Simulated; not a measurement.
Starting structure of a cell relaxation (symmetry kept):

```cif
data_structure
_symmetry_space_group_name_H-M 'P6/mmm'
_symmetry_Int_Tables_number 191
_cell_length_a 6.3766
_cell_length_b 6.3766
_cell_length_c 5.2113
_cell_angle_alpha 90.000
_cell_angle_beta 90.000
_cell_angle_gamma 120.000
_cell_volume 183.51
loop_
_atom_site_label
_atom_site_type_symbol
_atom_site_symmetry_multiplicity
_atom_site_Wyckoff_symbol
_atom_site_fract_x
_atom_site_fract_y
_atom_site_fract_z
_atom_site_occupancy
Sr1 Sr 1 a 0.00000 0.00000 0.00000 1
In1 In 3 g 0.00000 0.50000 0.50000 1
In2 In 2 c 0.66667 0.33333 0.00000 1
```

The calculation used DFT PBE+D3(BJ), scalar-relativistic, plane waves, PAW.

Plane waves to 420 eV, a k mesh through Γ of 6×6×8 on the computed 6-atom cell and Gaussian smearing (0.10 eV); no spin polarisation.

Q: What does it relax to?

A: The volume decreases by 1.48 Å³/atom to 29.10 Å³/atom, and the energy falls by 7.7 meV/atom. Final structure:
```
Sr In
1.0
     6.25854    0.00000    0.00000
    -3.12927    5.42005    0.00000
     0.00000    0.00000    5.14753
Sr In
1 5
Direct
  0.00000 0.00000 0.00000
  0.00000 0.50000 0.50000
  0.50000 0.50000 0.50000
  0.50000 0.00000 0.50000
  0.66667 0.33333 0.00000
  0.33333 0.66667 0.00000
```

Cost: 1 run of about 0.72 core-minutes, on Intel Xeon 6975P-C (Granite Rapids) (shared hosts).